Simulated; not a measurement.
# Spin–orbit splittings in SrCd

```
Sr Cd
1.0
     4.00300    0.00000    0.00000
     0.00000    4.00300    0.00000
     0.00000    0.00000    4.00300
Sr Cd
1 1
Direct
  0.50000 0.50000 0.50000
  0.00000 0.00000 0.00000
```

Atoms are numbered in the order listed.

The cell is COD entry 2310286, as deposited and not checked against the literature; nothing was relaxed.

Methods: DFT, PBE, all-electron LAPW, scalar-relativistic; DFT, PBE, all-electron LAPW, Dirac equation with spin-orbit coupling.

Sampling and basis: a Γ-centred 10×10×10 k mesh, Fermi–Dirac smearing of 0.08 eV, basis error target 0.5 meV/atom, no spin polarisation.

Levels between -6 and 3 eV, each run counted from its own valence-band top where it has a gap, else its Fermi level. Scalar levels are listed once for both spins; with the coupling every spinor state is counted. Levels near the edges of the range can cross them.

At M (0.500, 0.500, 0.000) the scalar-relativistic levels are -3.11, -0.01 (×2), 1.13. What are they with spin–orbit coupling?

-3.10 (×2), -0.03 (×2), 0.02 (×2), 1.14 (×2).

At X (0.000, 0.500, 0.000) the scalar-relativistic levels are -3.58, -2.41, 1.75, 2.27 (×2). What are they with spin–orbit coupling?

-3.58 (×2), -2.40 (×2), 1.75 (×2), 2.21 (×2), 2.33 (×2).

Cost: of two timed runs behind this (inputs of 2 atoms), the shorter took 27 s of wall time and the longer 1.8 min, on one thread (processor not recorded). The program was a development build.
